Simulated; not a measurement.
Crystal: Ga2AsP.

```
As Ga P
1.0
     1.96511    1.13456    6.41726
    -1.96511    1.13456    6.41726
     0.00000   -2.26911    6.41726
As Ga P
1 2 1
Direct
  0.87507 0.87507 0.87507
  0.49751 0.49751 0.49751
  0.00244 0.00244 0.00244
  0.37498 0.37498 0.37498
```

The cell comes from a database or a generator and needn't be the stable form of this composition.

* Program: an electronic-structure code
* Task: single point
* Functional: PBEsol
* Potentials or basis: all-electron LAPW, scalar-relativistic
* Cutoff: 324 eV (chosen from the basis error)
* Basis error allowed: 0.001 eV/atom
* k mesh: 8 × 8 × 8
* Occupations: fermi-dirac, width 0.05 eV
* Spin: no spin polarisation

On this cell: pressure -0.4 GPa; largest force 0.023 eV/Å; band gap on the k mesh 0.93 eV, direct.

The same run follows on a disturbed copy (atoms moved at random, drawn with an rms of 0.05 Å):

```
CELL_PARAMETERS angstrom
1.96511 1.13456 6.41726
-1.96511 1.13456 6.41726
0.00000 -2.26911 6.41726
ATOMIC_POSITIONS crystal
As 0.87177 0.88306 0.86988
Ga 0.50048 0.48810 0.50169
Ga 0.99157 0.01256 0.00958
P 0.36914 0.37405 0.38261
```

Task: What does the disturbed cell give?

Result: The energy moves by +7.9 meV/atom; pressure -0.3 GPa; largest force 0.621 eV/Å; band gap on the k mesh 0.72 eV, direct.

Forces on the atoms (eV/Å):
```
As   0.457 -0.353  0.231
Ga  -0.464  0.319  0.223
Ga   0.272 -0.043 -0.424
P   -0.264  0.077 -0.030
```

Stress tensor (GPa, compression positive):
```
 0.17 -0.28  0.28
-0.28 -0.55 -0.29
 0.28 -0.29 -0.53
```

A k mesh can miss the band edges.

Run times: of two timed runs behind this (PBEsol single point; inputs of 4 atoms), the shorter took 83 s of wall time and the longer 6.6 min, on 2 threads of Arm Neoverse V1. Launch command: `dft run input.yaml --threads 2 --pin off --max-ram 8192MiB --backend cpu --events-out ev --progress --plain --runs-dir out`. The hosts were shared with other jobs. The program was a development build.
